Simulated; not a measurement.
A 4-atom cell of ZnCdSeS (P3m1) from a materials database at its r2SCAN geometry, in a plane-wave code. One PBE run serves as the base. The settings are then varied one at a time, some on purpose to values that make no sense. Doubtful ones may also carry a cap on iterations. All numbers are computed, and spin polarisation is off unless an edit sets a moment.

Base input:
```yaml
crystal:
  lattice:
    - [4.0429329531, 0.0, 0.0]
    - [-2.0214664766, 3.5012826432, 0.0]
    - [0.0, 0.0, 6.7730407084]
  atoms:
    - { symbol: Zn, position: [0.3333333333, 0.6666666667, 0.9904576825] }
    - { symbol: Cd, position: [0.0, 0.0, 0.5182794056] }
    - { symbol: Se, position: [0.3333333333, 0.6666666667, 0.35145851] }
    - { symbol: S, position: [0.0, 0.0, 0.8918044019] }
kpoints:
  mp_grid: { grid: [6, 6, 4] }
hamiltonian:
  xc: pbe
scf:
  occupations: { method: fixed }
  n_extra_bands: 5
output:
  forces: true
  stress: true
  eigenvalues: true
```

Base results:
```
Basis set: ecut = 420 eV, 1883 PW (Γ)
Symmetry: 6 space group operations
Space group: P3m1 (ITA 156)
k-points: 24 of 144 (time reversal used)
SCF converged after 7 iterations
Free energy (F): -17947.183714 eV
Fermi energy:    7.115985 eV
--- Forces (eV/Å), atoms counted from 1 ---
  atom   1  Zn      0.00000      0.00000    -0.05312
  atom   2  Cd      0.00000      0.00000      0.04056
  atom   3  Se      0.00000      0.00000      0.01875
  atom   4  S       0.00000      0.00000    -0.00615
--- Stress (GPa, compression-positive) ---
        1.733743       0.000000       0.000000
        0.000000       1.733743       0.000000
        0.000000       0.000000       1.820387
  P = ⅓ Tr σ = 1.7626 GPa (17.626 kbar)
--- Band table (eV; the first three rows and the last of 24) ---
  k-point 0: bands = […, 1.8887, 5.6584, 5.6584, 6.4935, 7.1160, 7.1160, 7.7780, 9.6489, 12.7439, 12.7439, …]
  k-point 1: bands = […, 2.5284, 5.3867, 5.7090, 5.7090, 7.0441, 7.0441, 8.6241, 9.8272, 12.4622, 12.8024, …]
  k-point 2: bands = […, 3.8283, 3.8785, 5.7652, 5.7652, 6.9668, 6.9668, 9.0684, 10.1625, 12.0768, 12.8855, …]
  k-point 23: bands = […, 2.0465, 2.8116, 3.6843, 4.5704, 5.3994, 5.5674, 10.6245, 10.7653, 12.1734, 12.5709, …]
```
The gap over this mesh is 0.662 eV.

Command: `dft run input.yaml --threads 4 --pin off --max-ram 4608MiB --backend cpu --events-out ev --progress --plain --runs-dir out`. It took 5.5 s on 4 threads of Intel(R) Xeon(R) Processor @ 2.50GHz (Skylake/Cascade Lake), with other jobs on the host; peak host memory 0.44 GiB.

Task: These lines are set or replaced. What follows?
```yaml
basis:
  ecutwfc: 750
```

Result: 4429 plane waves in place of 1883. The free energy moves by -1.6 meV an atom, the mean stress by 0.00 GPa and the gap on the mesh by +0.001 eV (to 0.663). The base cutoff was converged to that degree.
```
Basis set: ecut = 750 eV, 4429 PW (Γ)
SCF converged after 7 iterations
Free energy (F): -17947.189999 eV
Fermi energy:    7.115182 eV
--- Forces (eV/Å), atoms counted from 1 ---
  atom   1  Zn      0.00000      0.00000    -0.05317
  atom   2  Cd      0.00000      0.00000      0.04052
  atom   3  Se      0.00000      0.00000      0.01840
  atom   4  S       0.00000      0.00000    -0.00569
--- Stress (GPa, compression-positive) ---
        1.729535       0.000000       0.000000
        0.000000       1.729535       0.000000
        0.000000       0.000000       1.816533
  P = ⅓ Tr σ = 1.7585 GPa (17.585 kbar)
```

Task: These lines are set or replaced. What follows?
```yaml
scf:
  max_iter: 100
basis:
  ecutrho_ratio: 8
```

Result: Energy, stress and gap stay within 1 meV an atom, 0.1 GPa and 0.005 eV of the base. The result hardly depends on this setting here.

Task: These lines are set or replaced. What follows?
```yaml
scf:
  max_iter: 98
basis:
  ecutrho_ratio: 12
```

Result: Energy, stress and gap stay within 1 meV an atom, 0.1 GPa and 0.005 eV of the base. The result hardly depends on this setting here.

Task: These lines are set or replaced. What follows?
```yaml
scf:
  occupations: { method: gaussian, width: 0.2 }
```

Result: Energy, stress and gap stay within 1 meV an atom, 0.1 GPa and 0.005 eV of the base.

Task: The input is altered as follows. How does the run end?
```yaml
basis:
  ecutwfc: 350
```

Result: 1401 plane waves in place of 1883. The free energy moves by +3.4 meV an atom, the mean stress by +0.03 GPa and the gap on the mesh by 0.000 eV (to 0.662). The basis is too small: these are errors of the cutoff.
```
Warning: basis.ecutwfc = 350 eV is below the records' recommended 420 eV, and the density's cutoff is lower with it unless basis.ecutrho_ratio is high enough to keep the records' density cutoff: compare with a run at a higher cutoff
Basis set: ecut = 350 eV, 1401 PW (Γ)
SCF converged after 7 iterations
Free energy (F): -17947.170047 eV
Fermi energy:    7.116662 eV
--- Forces (eV/Å), atoms counted from 1 ---
  atom   1  Zn      0.00000      0.00000    -0.05225
  atom   2  Cd      0.00000      0.00000      0.04036
  atom   3  Se      0.00000      0.00000      0.02159
  atom   4  S       0.00000      0.00000    -0.00966
--- Stress (GPa, compression-positive) ---
        1.772969       0.000000       0.000000
        0.000000       1.772969       0.000000
        0.000000       0.000000       1.845723
  P = ⅓ Tr σ = 1.7972 GPa (17.972 kbar)
--- Band table (eV; the first three rows and the last of 24) ---
  k-point 0: bands = […, 1.8891, 5.6590, 5.6590, 6.4942, 7.1167, 7.1167, 7.7787, 9.6499, 12.7471, 12.7471, …]
  k-point 1: bands = […, 2.5284, 5.3870, 5.7094, 5.7094, 7.0446, 7.0446, 8.6248, 9.8281, 12.4643, 12.8049, …]
  k-point 2: bands = […, 3.8283, 3.8786, 5.7659, 5.7659, 6.9673, 6.9673, 9.0692, 10.1631, 12.0783, 12.8887, …]
  k-point 23: bands = […, 2.0465, 2.8119, 3.6843, 4.5708, 5.3998, 5.5679, 10.6259, 10.7668, 12.1750, 12.5723, …]
```

Task: These lines are set or replaced. What follows?
```yaml
kpoints:
  mp_grid: { grid: [8, 8, 1] }
```

Result: The free energy moves by -40 meV an atom, the mean stress by -0.19 GPa (single components by up to 3.5) and the gap on the mesh by +0.019 eV (to 0.681). The mesh is too coarse.
Lines that differ from the base's log, and the results:
```
k-points: 10 of 64 (time reversal used)
SCF converged after 8 iterations
Free energy (F): -17947.342277 eV
Fermi energy:    7.084684 eV
--- Forces (eV/Å), atoms counted from 1 ---
  atom   1  Zn      0.00000      0.00000    -0.20521
  atom   2  Cd      0.00000      0.00000      0.02390
  atom   3  Se      0.00000      0.00000    -0.01613
  atom   4  S       0.00000      0.00000      0.19747
--- Stress (GPa, compression-positive) ---
        3.180296       0.000000       0.000000
        0.000000       3.180296       0.000000
        0.000000       0.000000      -1.642708
  P = ⅓ Tr σ = 1.5726 GPa (15.726 kbar)
```

The runs are scalar-relativistic, without spin-orbit coupling.
